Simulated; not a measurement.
Co on a Be site in BeTe

Computed with DFT PBEsol, scalar-relativistic, plane waves, PAW. Settings: 420 eV cutoff, 2×2×2 k-mesh, shifted by half a step, Gaussian smearing of 0.01 eV, collinear spin.

Host crystal, relaxed:

```
Be Te
1.0
     0.00000    2.80296    2.80296
     2.80296    0.00000    2.80296
     2.80296    2.80296    0.00000
Be Te
1 1
Direct
  0.00000 0.00000 0.00000
  0.75000 0.75000 0.75000
```

Supercell of 32 atoms, rows in host cell vectors: -1 3 -1; -1 -1 -1; -1 -1 3. Atoms relax at the host's cell, keeping the symmetry that the supercell leaves at the site. The cell is small, so energies carry finite-size errors of tenths of an eV. The host's Kohn–Sham gap is 1.84 eV. Atoms are taken from and returned to the elements' standard states. Charged cells are corrected for image charges with the computed static dielectric tensor (mean 8.6) and aligned with the host's potential at far atoms (alignment terms reach 0.29 eV; the program doubts the alignment in some charges, where it is up to 0.29 eV). No band-filling term is added, and the Fermi level counts from the host's valence band top.

Spin-orbit coupling is left out, which matters for the bands and energies of heavy elements.

Defect: Co on a Be site set at (0.000, 0.000, 0.000) of the host cell. Before relaxation its nearest neighbours are 4 Te at 2.43 Å.

| charge | E_f at the valence band top (eV) | over the neutral state (eV) | moment (μB) | largest move (Å) | atoms near the site |
| --- | --- | --- | --- | --- | --- |
| +1 | 2.11 | 0.43 | 2.00 | 0.06 | 4 Te at 2.48 Å |
| 0 | 1.68 | 0.00 | 3.00 | 0.07 | 4 Te at 2.50 Å |
| -1 | 2.84 | 1.16 | 2.00 | 0.06 | 4 Te at 2.48 Å |

Among the charges computed the stable one is 0 at the valence band top, changing to -1 at 1.16 eV. In charge +1 the extra carrier would gain by moving to a band edge of the host, so it isn't bound in the gap. In charge +1, -1 the cell has partly filled bands: a level of the defect may be part filled, the carrier may sit in the host's bands, or levels may cross between the k points, so transitions that involve it are doubtful.

Timing: 7 of the runs behind this (inputs of 2 to 32 atoms) needed 3.1 s to 2.5 min of wall time each (median 40 s), on 1 to 4 threads of Arm Neoverse V1 (where recorded). Among them: PBEsol single point, 16 s on 4 threads; PBEsol relaxation (3 runs), 2.2 to 2.5 min each on 4 threads. Launch command of the longest: `dft run input.yaml --threads 4 --pin off --max-ram 6144MiB --backend cpu --events-out ev --progress --plain --runs-dir out`. The times give a sense of scale, and aren't a controlled comparison. Some machines were shared with other jobs. The program was a development build.
